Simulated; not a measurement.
# LaCoO3 (R-3c): how the settings move a single-point run, part 2 of 3

Aim: see which settings change the result for LaCoO3 (R-3c), by how much, and at what cost.

Reference level DFT PBE, scalar-relativistic, plane waves, PAW.

### 4 Variant: mp_grid.grid [5, 5, 5], hubbard.sites [{species: La, l: f, u_eff: 2.0}], hubbard.double_counting amf, dr2_threshold 1.0e-09, lower_state_search left out

File input.yaml:

```yaml
crystal:
  lattice:
    - [2.746065660635, 1.58544174838, 4.378868775]
    - [-2.746065660635, 1.58544174838, 4.378868775]
    - [0.0, -3.17088349676, 4.378868775]
  atoms:
    - { symbol: La, position: [0.75, 0.75, 0.75] }
    - { symbol: La, position: [0.25, 0.25, 0.25] }
    - { symbol: Co, position: [0.0, 0.0, 0.0], spin: 4.0 }
    - { symbol: Co, position: [0.5, 0.5, 0.5], spin: 4.0 }
    - { symbol: O, position: [0.6918607475, 0.8081392525, 0.25] }
    - { symbol: O, position: [0.8081392525, 0.25, 0.6918607475] }
    - { symbol: O, position: [0.25, 0.6918607475, 0.8081392525] }
    - { symbol: O, position: [0.3081392525, 0.1918607475, 0.75] }
    - { symbol: O, position: [0.1918607475, 0.75, 0.3081392525] }
    - { symbol: O, position: [0.75, 0.3081392525, 0.1918607475] }
basis:
  ecutwfc: 420
  ecutrho_ratio: 4
kpoints:
  mp_grid: { grid: [5, 5, 5] }
hamiltonian:
  xc: pbe
  hubbard: { sites: [{ species: La, l: f, u_eff: 2.0 }], double_counting: amf }
scf:
  occupations: { method: gaussian, width: 0.05 }
  convergence: { dr2_threshold: 1.0e-09 }
output:
  forces: true
  stress: true
  write_density: true
  write_potential: true
  elf: true
  volumetric_format: npy
magnetization:
  spin_polarized: true
```

Started as:

```
> dft run input.yaml --threads 4 --pin off --max-ram 8192MiB --backend cpu --events-out ev --progress --plain --runs-dir out
```

Log:

```text
Warning: RAYON_NUM_THREADS=4 ignored (pool sized by the plan → 4); use --threads N
La: projections on atomic orbitals take those of the free atom [Kr 4d10] 4f0 5s2 5p6 5d1 6s2, of charge +0.00 (hamiltonian.pseudopotentials.projection_atoms); the dataset's partial waves leave at most 1.9e-5 of an orbital's norm unspanned inside its sphere
Co: projections on atomic orbitals take those of the free atom [Ne] 3s2 3p6 3d7 4s2, of charge +0.00 (hamiltonian.pseudopotentials.projection_atoms); the dataset's partial waves leave at most 1.4e-6 of an orbital's norm unspanned inside its sphere
O: projections on atomic orbitals take those of the free atom [He] 2s2 2p4, of charge +0.00 (hamiltonian.pseudopotentials.projection_atoms); the dataset's partial waves leave at most 1.9e-8 of an orbital's norm unspanned inside its sphere
Engine: dft, x86_64-unknown-linux-gnu
Pseudopotentials: kind: paw
Pseudopotential: La, paw, valence charge 11, recommended cutoff 420 eV (normal), La.paw
Pseudopotential: Co, paw, valence charge 17, recommended cutoff 420 eV (normal), Co.paw
Pseudopotential: O, paw, valence charge 6, recommended cutoff 420 eV (normal), O.paw
Functional definition: PBE
  parameter kappa = 0.804
  parameter beta = 0.06672455060314922
  exchange = pbe_x(kappa = kappa, mu = beta*pi^2/3)
  correlation = pbe_c(beta = beta)
Crystal: 10 atoms, lattice volume = 114.386 Å³
Basis set: ecut = 420 eV, 2217 PW (Γ), exchange–correlation on 80×80×80 points (8 copies of the dense FFT grid, shifted against one another)
Bands: 60, of which v1, the nominal top of the filled ones, is band 46 counted from 1 (45 counted from 0)
Symmetry: 12 space group operations
Space group: R-3c (ITA 167), of the structure as read, at distance tolerance 4.9e-5 Å
Magnetic group: BNS 167.103 (UNI 1333), of the structure as read, at distance tolerance 4.9e-5 Å
k-points: 19 of 125
Non-local potential: La, projectors of the file, l = 0: 3, l = 1: 2, l = 2: 2, l = 3: 3
Non-local potential: Co, projectors of the file, l = 0: 3, l = 1: 2, l = 2: 3, l = 3: 1
Non-local potential: O, projectors of the file, l = 0: 2, l = 1: 2, l = 2: 1
PAW form: soft (Blöchl's): semilocal exchange-correlation on the pseudo side does not see the compensation charge
PAW one-centre angular grid: La, 590 points (default); XC on 64 Gauss nodes
PAW one-centre angular grid: Co, 590 points (default); XC on 64 Gauss nodes
PAW one-centre angular grid: O, 110 points (default); XC on 64 Gauss nodes
Initial density: superposition of atomic densities (chi_scale 0.1, normalization cell, long waves kept (reshape's long-wave potential 0.00 eV rms))
Starting moments: Σ|m| = 8 μB on 2 of 10 sites
Initial wavefunctions: pseudopotential atomic-orbital guess
Functional: x = pbe(κ = 0.804, μ = 0.2195149727645171), c = pbe(β = 0.06672455060314922)
SCF iter   1: F=—  HF=-26163.904243 eV  |F-HF|=—  |Δ(HF+E_count)|=         —  Δρ=1.51e-1 (↑6.76e-2 ↓1.51e-1)  dr2=1.19e1  dr2_m=1.08e1  M=4.497 μB ∫|m|=4.535 μB  β_m=0.30  ethr=3.10e-3  ⟨swp⟩=3.3  Hψ=7996  notcnv=0
preconditioner: auto → Kerker (q_TF=auto, 2.631 Å⁻¹)  [metal: Δε(μ)=0.015 eV  Ē_g=9.706 eV  σ=0.050 eV  W_gap=0.16  n_scr=26 (ndim 8)  ℏωp=29.5 eV  f_vac=0.000  D(μ)=8.30/eV (n_scr^D=100)]
spin=Collinear: Kerker preconditioning applied to the charge; magnetization (m = ρ↑ − ρ↓) channel mixes plain (no charge-response kernel on spin).
SCF iter   2: F=—  HF=-26163.434516 eV  |F-HF|=—  |Δ(HF+E_count)|=   4.70e-1  Δρ=6.69e-2 (↑6.69e-2 ↓4.16e-2)  dr2=1.82e0  dr2_m=2.57e0  M=5.059 μB ∫|m|=5.117 μB  β_m=0.30  ethr=3.10e-3  ⟨swp⟩=3.0  Hψ=4309  notcnv=0  defer=264
SCF iter   3: F=—  HF=-26163.710084 eV  |F-HF|=—  |Δ(HF+E_count)|=   2.76e-1  Δρ=5.12e-2 (↑5.12e-2 ↓5.06e-2)  dr2=7.36e-1  dr2_m=2.45e0  M=4.626 μB ∫|m|=4.711 μB  β_m=0.30  ethr=1.98e-3  ⟨swp⟩=2.1  Hψ=2821  notcnv=0  defer=257
SCF iter   4: F=—  HF=-26163.964348 eV  |F-HF|=—  |Δ(HF+E_count)|=   2.54e-1  Δρ=3.91e-2 (↑3.91e-2 ↓3.27e-2)  dr2=1.47e-1  dr2_m=1.33e0  M=4.561 μB ∫|m|=4.652 μB  β_m=0.30  ethr=8.00e-4  ⟨swp⟩=3.5  Hψ=4906  notcnv=0  defer=273
SCF iter   5: F=—  HF=-26164.069899 eV  |F-HF|=—  |Δ(HF+E_count)|=   1.06e-1  Δρ=2.96e-2 (↑2.87e-2 ↓2.96e-2)  dr2=1.18e-2  dr2_m=8.87e-1  M=4.480 μB ∫|m|=4.566 μB  β_m=0.30  ethr=1.60e-4  ⟨swp⟩=3.5  Hψ=4066  notcnv=0  defer=286
SCF iter   6: F=—  HF=-26164.144673 eV  |F-HF|=—  |Δ(HF+E_count)|=   7.48e-2  Δρ=2.42e-2 (↑2.25e-2 ↓2.42e-2)  dr2=5.80e-3  dr2_m=5.71e-1  M=4.430 μB ∫|m|=4.513 μB  β_m=0.30  ethr=1.28e-5  ⟨swp⟩=2.1  Hψ=4081  notcnv=0  defer=298
SCF iter   7: F=—  HF=-26164.195792 eV  |F-HF|=—  |Δ(HF+E_count)|=   5.11e-2  Δρ=2.33e-2 (↑2.16e-2 ↓2.33e-2)  dr2=5.31e-3  dr2_m=5.26e-1  M=4.220 μB ∫|m|=4.327 μB  β_m=0.30  ethr=6.30e-6  ⟨swp⟩=2.1  Hψ=4186  notcnv=0  defer=298
Mixer restart at iter 7: flushing history
spin-set hold released at iteration 7 (site moments contracting): the magnetisation degrees of freedom join the quasi-Newton model from the next iteration; the mixer history was flushed
SCF iter   8: F=—  HF=-26164.234578 eV  |F-HF|=—  |Δ(HF+E_count)|=   3.88e-2  Δρ=2.31e-2 (↑2.05e-2 ↓2.31e-2)  dr2=1.27e-2  dr2_m=4.95e-1  M=4.008 μB ∫|m|=4.140 μB  β_m=0.29  ethr=5.77e-6  ⟨swp⟩=2.0  Hψ=2822  notcnv=0  defer=298
SCF iter   9: F=—  HF=-26164.331879 eV  |F-HF|=—  |Δ(HF+E_count)|=   9.73e-2  Δρ=1.57e-2 (↑1.57e-2 ↓1.06e-2)  dr2=2.10e-2  dr2_m=1.76e-1  M=3.557 μB ∫|m|=3.726 μB  β_m=0.36  ethr=5.77e-6  ⟨swp⟩=2.5  Hψ=4188  notcnv=0  defer=298
SCF iter  10: F=—  HF=-26164.399625 eV  |F-HF|=—  |Δ(HF+E_count)|=   6.77e-2  Δρ=7.32e-3 (↑7.32e-3 ↓6.65e-3)  dr2=2.15e-3  dr2_m=4.91e-2  M=2.803 μB ∫|m|=3.042 μB  β_m=0.58  ethr=5.77e-6  ⟨swp⟩=2.5  Hψ=4229  notcnv=0  defer=298
SCF iter  11: F=—  HF=-26164.404001 eV  |F-HF|=—  |Δ(HF+E_count)|=   4.38e-3  Δρ=8.67e-3 (↑4.59e-3 ↓8.67e-3)  dr2=2.50e-2  dr2_m=4.20e-2  M=2.600 μB ∫|m|=2.780 μB  β_m=0.59  ethr=2.34e-6  ⟨swp⟩=2.6  Hψ=4706  notcnv=0  defer=295
SCF iter  12: F=—  HF=-26164.409840 eV  |F-HF|=—  |Δ(HF+E_count)|=   5.84e-3  Δρ=5.54e-3 (↑3.56e-3 ↓5.54e-3)  dr2=5.04e-3  dr2_m=2.06e-2  M=2.752 μB ∫|m|=2.923 μB  β_m=0.80  ethr=2.34e-6  ⟨swp⟩=2.1  Hψ=3778  notcnv=0  defer=295
SCF iter  13: F=—  HF=-26164.412177 eV  |F-HF|=—  |Δ(HF+E_count)|=   2.34e-3  Δρ=1.04e-3 (↑1.02e-3 ↓1.04e-3)  dr2=9.88e-5  dr2_m=1.03e-3  M=2.784 μB ∫|m|=2.974 μB  β_m=0.90  ethr=2.34e-6  ⟨swp⟩=2.0  Hψ=3766  notcnv=0  defer=295
SCF iter  14: F=—  HF=-26164.412874 eV  |F-HF|=—  |Δ(HF+E_count)|=   6.97e-4  Δρ=1.74e-3 (↑7.91e-4 ↓1.74e-3)  dr2=1.05e-3  dr2_m=1.49e-3  M=2.781 μB ∫|m|=2.959 μB  β_m=0.90  ethr=1.07e-7  ⟨swp⟩=2.6  Hψ=3880  notcnv=0  defer=295
SCF iter  15: F=—  HF=-26164.412847 eV  |F-HF|=—  |Δ(HF+E_count)|=   2.67e-5  Δρ=1.42e-3 (↑1.01e-3 ↓1.42e-3)  dr2=2.68e-4  dr2_m=1.46e-3  M=2.780 μB ∫|m|=2.958 μB  β_m=0.80  ethr=1.07e-7  ⟨swp⟩=2.0  Hψ=3732  notcnv=0  defer=295
SCF iter  16: F=—  HF=-26164.412987 eV  |F-HF|=—  |Δ(HF+E_count)|=   1.39e-4  Δρ=6.74e-4 (↑4.08e-4 ↓6.74e-4)  dr2=9.35e-5  dr2_m=2.87e-4  M=2.782 μB ∫|m|=2.962 μB  β_m=0.90  ethr=1.07e-7  ⟨swp⟩=2.4  Hψ=3102  notcnv=0  defer=295
SCF iter  17: F=—  HF=-26164.413015 eV  |F-HF|=—  |Δ(HF+E_count)|=   2.85e-5  Δρ=2.88e-4 (↑1.64e-4 ↓2.88e-4)  dr2=2.90e-5  dr2_m=4.78e-5  M=2.783 μB ∫|m|=2.964 μB  β_m=0.95  ethr=1.02e-7  ⟨swp⟩=1.5  Hψ=2224  notcnv=0  defer=295
SCF iter  18: F=—  HF=-26164.413022 eV  |F-HF|=—  |Δ(HF+E_count)|=   7.34e-6  Δρ=1.51e-4 (↑1.07e-4 ↓1.51e-4)  dr2=6.36e-6  dr2_m=1.58e-5  M=2.783 μB ∫|m|=2.966 μB  β_m=0.84  ethr=3.15e-8  ⟨swp⟩=2.1  Hψ=3429  notcnv=0  defer=295
SCF iter  19: F=—  HF=-26164.413020 eV  |F-HF|=—  |Δ(HF+E_count)|=   2.84e-6  Δρ=4.58e-5 (↑2.10e-5 ↓4.58e-5)  dr2=7.79e-7  dr2_m=1.06e-6  M=2.783 μB ∫|m|=2.965 μB  β_m=0.92  ethr=6.91e-9  ⟨swp⟩=2.0  Hψ=3020  notcnv=0  defer=295
SCF iter  20: F=—  HF=-26164.413020 eV  |F-HF|=—  |Δ(HF+E_count)|=   1.15e-7  Δρ=7.16e-6 (↑6.31e-6 ↓7.16e-6)  dr2=3.58e-8  dr2_m=2.15e-8  M=2.783 μB ∫|m|=2.965 μB  β_m=0.96  ethr=8.47e-10  ⟨swp⟩=2.0  Hψ=3111  notcnv=0  defer=295
SCF iter  21: F=—  HF=-26164.413020 eV  |F-HF|=—  |Δ(HF+E_count)|=   4.09e-8  Δρ=2.15e-6 (↑1.65e-6 ↓2.15e-6)  dr2=8.42e-9  dr2_m=9.24e-10  M=2.783 μB ∫|m|=2.965 μB  β_m=0.88  ethr=3.89e-11  ⟨swp⟩=2.2  Hψ=3746  notcnv=0  defer=295
SCF iter  22: F=—  HF=-26164.413020 eV  |F-HF|=—  |Δ(HF+E_count)|=   1.43e-9  Δρ=2.01e-6 (↑1.29e-6 ↓2.01e-6)  dr2=7.55e-9  dr2_m=2.72e-10  M=2.783 μB ∫|m|=2.965 μB  β_m=0.94  ethr=9.15e-12  ⟨swp⟩=2.0  Hψ=3738  notcnv=0  defer=295
iter 23 met the thresholds in force, and the SCF goes on: an eigenvalue changes by 0.07 meV, over its tolerance of 0.05 meV (output.eigenvalues, Limitations)
SCF iter  23: F=-26164.413020 eV  HF=-26164.413020 eV  |F-HF|=4.51e-10  |Δ(HF+E_count)|=  3.49e-10  Δρ=1.15e-6 (↑4.14e-7 ↓1.15e-6)  dr2=6.76e-10  dr2_m=2.25e-10  M=2.783 μB ∫|m|=2.965 μB  β_m=0.71  ethr=1.09e-12  ⟨swp⟩=15.4  Hψ=15367  notcnv=0
SCF iter  24: F=-26164.413020 eV  HF=-26164.413020 eV  |F-HF|=5.09e-11  |Δ(HF+E_count)|=  7.28e-11  Δρ=4.78e-7 (↑1.59e-7 ↓4.78e-7)  dr2=7.96e-11  dr2_m=4.63e-11  M=2.783 μB ∫|m|=2.965 μB  ethr=1.00e-12  ⟨swp⟩=5.3  Hψ=11434  notcnv=0
SCF 1 converged in 24 iterations: F = -26164.413020 eV  dr2 = 7.96e-11
Initial density: read from a saved state, or passed on in memory by an earlier SCF of this step, an earlier step, the calling program or the single point that the run made first
Starting moments: Σ|m| = 8 μB on 2 of 10 sites; this step starts from the density that it was given
Initial wavefunctions: those read from a saved state, or passed on in memory by an earlier step or the calling program
iter 1 solved again at ethr=1.00e-12 eV; its pass at ethr=1.09e-6 eV (dr2=7.96e-11 eV) is discarded
SCF iter   1: F=—  HF=-26164.413020 eV  |F-HF|=—  |Δ(HF+E_count)|=         —  Δρ=4.78e-7 (↑1.59e-7 ↓4.78e-7)  dr2=7.96e-11  dr2_m=4.63e-11  M=2.783 μB ∫|m|=2.965 μB  ethr=1.00e-12  ⟨swp⟩=1.0  Hψ=11462  notcnv=0
preconditioner: auto → Kerker (q_TF=auto, 2.631 Å⁻¹)  [metal: Δε(μ)=0.009 eV  Ē_g=10.552 eV  σ=0.050 eV  W_gap=0.10  n_scr=26 (ndim 8)  ℏωp=29.5 eV  f_vac=0.000  D(μ)=10.13/eV (n_scr^D=130)]
spin=Collinear: Kerker preconditioning applied to the charge; magnetization (m = ρ↑ − ρ↓) channel mixes plain (no charge-response kernel on spin).
SCF iter   2: F=—  HF=-26164.418217 eV  |F-HF|=—  |Δ(HF+E_count)|=   5.20e-3  Δρ=7.66e-3 (↑4.08e-3 ↓7.66e-3)  dr2=1.13e-1  dr2_m=4.68e-3  M=0.056 μB ∫|m|=0.109 μB  ethr=1.09e-6  ⟨swp⟩=2.2  Hψ=10871  notcnv=0
SCF iter   3: F=—  HF=-26164.403691 eV  |F-HF|=—  |Δ(HF+E_count)|=   1.45e-2  Δρ=2.45e-3 (↑1.60e-3 ↓2.45e-3)  dr2=1.22e-2  dr2_m=5.95e-4  M=0.059 μB ∫|m|=0.104 μB  ethr=1.09e-6  ⟨swp⟩=1.8  Hψ=7755  notcnv=0
an SCF towards the filling of the open d shells in which the orbitals that avoid the neighbouring atoms hold both spins ahead of the others, with the run's symmetry operations kept, reached no lower state that the run goes on to. This is no proof of a minimum
SCF converged after 24 iterations
an eigenvalue changed by more than its tolerance at an iteration that met the thresholds in force, so the SCF went on 1 time: the last check found none over its tolerance
Magnetization: 2.7828 μB (47.3914 up, 44.6086 down)
Absolute magnetization: 2.9768 μB (∫|ρ↑−ρ↓|, with the PAW one-centre terms)
Spin contamination: 0.0723 ħ² per cell (⟨S²⟩ above its minimum at these occupations)
Per-site moments (μB) at R_I (Å): [(0.003710921239915895, 1.0010373660311143), (0.003710921239915934, 1.0010373660311143), (1.188631914305237, 0.8055892801472058), (1.1886319143052375, 0.8055892801472059), (0.03624969986342933, 0.8055892801472059), (0.0362496998634293, 0.8055892801472067), (0.03624969986342928, 0.8055892801472067), (0.03624969986342934, 0.8055892801472058), (0.036249699863429345, 0.8055892801472064), (0.03624969986342946, 0.8055892801472063)]
Free energy (F): -26164.413020 eV
Harris-Foulkes:  -26164.413020 eV  (|F-HF|=5.09e-11)
Internal energy: -26164.400361 eV  (E = F + TS)
E sigma→0 (E₀):  -26164.406690 eV
Entropy (-TS):   -0.012659 eV (-1.266 meV/atom)
Fermi energy:    13.375083 eV
--- Per-component energies (eV) ---
  E_band       = -535.289592
  E_kinetic    = 2331.494183
  E_local      = -9959.053664  (includes V_loc(G=0)·N_el)
  E_nonlocal   = 1390.615505
  E_hartree    = 4138.606032
  E_xc         = -1039.315599
  E_vxc        = -1270.528977  (∫ρ·V_xc dr)
  E_hubbard    = -0.001836  (on-site DFT+U / exact-exchange correction)
  E_vhub       = -0.003672  (the Hubbard potential's part of the band-sum identity)
  E_paw        = -14805.274041  (= ΣΔE_a)
  E_vpaw       = -1305.039479  (= ΣTr[D̂ρ^β])
  E_aug_tail   = 0.014602  (compensation charges beyond the density's cutoff)
  E_ewald      = -8221.485543
  E_smearing   = -0.012659  (= −TS)
  E_closure    = 0.000000  (closes the sum)
  Σ components = -26164.413020   (vs F -26164.413020, Δ=0.00e0)
DFT+U double counting: amf (around mean field; hamiltonian.hubbard.double_counting)
--- Forces (eV/Å), atoms counted from 1 ---
  atom   1  La    -0.00000000     0.00000000    -0.00000000
  atom   2  La     0.00000000    -0.00000000     0.00000000
  atom   3  Co     0.00000000     0.00000000     0.00000000
  atom   4  Co    -0.00000000     0.00000000    -0.00000000
  atom   5  O      0.01114478    -0.00000000     0.00000000
  atom   6  O     -0.00557239    -0.00965166    -0.00000000
  atom   7  O     -0.00557239     0.00965166     0.00000000
  atom   8  O     -0.01114478     0.00000000    -0.00000000
  atom   9  O      0.00557239     0.00965166     0.00000000
  atom  10  O      0.00557239    -0.00965166    -0.00000000
  max |Σ_I F_I| component: 3.47e-18 eV/Å
--- Stress (GPa, compression-positive) ---
       -0.060994       0.000000       0.000000
        0.000000      -0.060994      -0.000000
        0.000000      -0.000000      -0.066051
  P = ⅓ Tr σ = -0.0627 GPa (-0.627 kbar)
--- Band table (eV; the first three rows and the last of 38) ---
  k-point 0 ↑: bands = ["-82.8724", "-82.8723", "-46.2950", "-46.2941", "-46.0480", "-46.0480", "-46.0471", "-46.0471", "-18.0813", "-17.8700", "-5.6037", "-4.8089", "-4.8089", "-4.7350", "-4.7350", "-4.4959", "-2.2131", "-1.7567", "-1.7567", "-1.6537", "-1.4640", "-1.4640", "6.0950", "7.6399", "7.6399", "8.5411", "8.5411", "8.7234", "8.7396", "8.7396", "8.7425", "10.3104", "10.5642", "10.5812", "10.5812", "10.8478", "10.8478", "11.2287", "11.2287", "11.3944", "11.6105", "11.6105", "11.8098", "12.1418", "12.1418", "12.6207", "12.9502", "12.9502", "15.7034", "15.7034", "16.3877", "16.3877", "16.7982", "16.7982", "16.8385", "16.9208", "16.9946", "17.0795", "17.1139", "17.1139"]
  k-point 1 ↑: bands = ["-82.8724", "-82.8724", "-46.2949", "-46.2942", "-46.0479", "-46.0479", "-46.0472", "-46.0472", "-18.0587", "-17.8880", "-5.7178", "-5.1390", "-4.8580", "-4.7600", "-4.6286", "-4.4781", "-2.0759", "-1.8389", "-1.4747", "-1.4490", "-1.3838", "-1.2665", "6.3565", "7.7222", "7.7227", "8.0748", "8.3795", "8.4907", "8.6048", "8.7134", "8.7333", "9.7055", "9.7478", "10.5457", "10.6073", "10.8010", "10.8429", "11.1331", "11.3450", "11.3994", "11.5554", "11.6378", "11.7176", "12.4870", "12.6045", "12.6992", "12.8774", "12.9246", "15.3590", "15.3718", "16.5313", "16.5371", "16.7762", "16.7934", "16.8256", "16.9326", "16.9858", "17.0099", "17.0404", "17.1181"]
  k-point 2 ↑: bands = ["-82.8724", "-82.8724", "-46.2947", "-46.2944", "-46.0477", "-46.0477", "-46.0474", "-46.0474", "-18.0021", "-17.9370", "-5.7869", "-5.5786", "-4.8959", "-4.8604", "-4.5403", "-4.4997", "-1.8563", "-1.7960", "-1.2857", "-1.2774", "-1.0125", "-0.9538", "6.8429", "7.3030", "7.9377", "7.9474", "8.2222", "8.2826", "8.2831", "8.7172", "8.7478", "9.0521", "9.1562", "9.4050", "10.5019", "10.5933", "10.8343", "10.9586", "11.3601", "11.3603", "11.7757", "12.0144", "12.0274", "12.1701", "12.4752", "12.5278", "13.6222", "13.7142", "14.5760", "14.6248", "16.6727", "16.7106", "16.7591", "16.7805", "16.8456", "16.9119", "16.9517", "16.9735", "16.9819", "17.0220"]
  k-point 18 ↓: bands = ["-81.3530", "-81.3530", "-44.6981", "-44.6981", "-44.6225", "-44.6224", "-44.6220", "-44.6219", "-17.9688", "-17.9553", "-5.6542", "-5.5837", "-5.0809", "-4.8347", "-4.5992", "-4.4802", "-1.4937", "-1.4177", "-1.2407", "-1.1124", "-1.0615", "-0.9671", "7.2099", "7.3141", "8.2710", "8.3217", "8.3618", "8.4110", "8.6753", "8.6988", "9.1919", "9.4054", "9.6506", "9.7871", "10.3966", "10.6403", "10.6790", "10.8704", "10.8768", "11.2728", "12.9948", "13.0399", "13.1416", "13.1811", "13.2902", "13.3960", "14.4267", "14.6669", "15.5317", "15.6021", "16.7882", "16.7974", "16.8264", "16.8722", "16.9358", "16.9395", "16.9526", "16.9552", "16.9800", "17.0438"]
Occupation matrices written to <dir>
```

Wall time 12 s (4 threads of Intel Xeon 6975P-C (Granite Rapids), shared host); peak memory 1.2 GiB.

Changing the k-point mesh, Hubbard U, convergence setting and search for lower states moves the energy by -0.1 meV/atom, and the absolute moment goes from 3.08 to 2.98 μB. The U term adds an energy of its own, so the shift says nothing about which run is better.

(Part 2 of 3 ends here.)
